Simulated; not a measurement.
## CaFe2P2: computed properties

The calculation used DFT PBE, scalar-relativistic, plane waves, PAW.

Settings: cutoff 420 eV, Γ-centred mesh 14×14×14 on the computed 5-atom cell, Gaussian smearing of 0.10 eV; no spin polarisation.

The structure is relaxed at this level of theory with its symmetry kept. Whether it is the stable form of this composition wasn't checked.

It takes space group I4/mmm (No. 139, tetragonal). Conventional cell: a = 3.826 Å, b = 3.826 Å, c = 9.925 Å, α = 90.00°, β = 90.00°, γ = 90.00°. Around Ca (site symmetry 4/mmm) lie 8 P at 3.04 Å and 8 Fe at 3.13 Å. Around Fe (site symmetry -4m2) lie 4 P at 2.20 Å. P (site symmetry 4mm) has 4 Fe at 2.20 Å as nearest neighbours.

| Property | Result |
| --- | --- |
| Volume per atom | 14.53 Å³ |
| Formation energy from the elements' standard states (uncorrected) | -0.867 eV/atom |
| Kohn–Sham band gap | none (metal) |
| Density of states at the Fermi level | 1.86 states/eV per cell |
| Löwdin character within 0.5 eV of the Fermi level | Fe 3d 65 %, P 3p 16 %, unprojected 12 % |
| Bader charges (e) | Ca (1 in the cell) 1.35, Fe (2 in the cell) 0.13, P (2 in the cell) -0.80 |

A ferromagnetic start lost its moments in a first run, so spin was left out; other magnetic orders weren't tried.

Time and hardware: 4 timed runs behind this took 4 to 94 s of wall time each, on 1 to 2 threads of Arm Neoverse V1 (where recorded). For example: PBE single point, 94 s on 2 threads. Launch command of the longest: `dft run input.yaml --threads 2 --pin off --max-ram 5120MiB --backend cpu --events-out ev --progress --plain --runs-dir out`. Some hosts were shared, and the program was a development build.
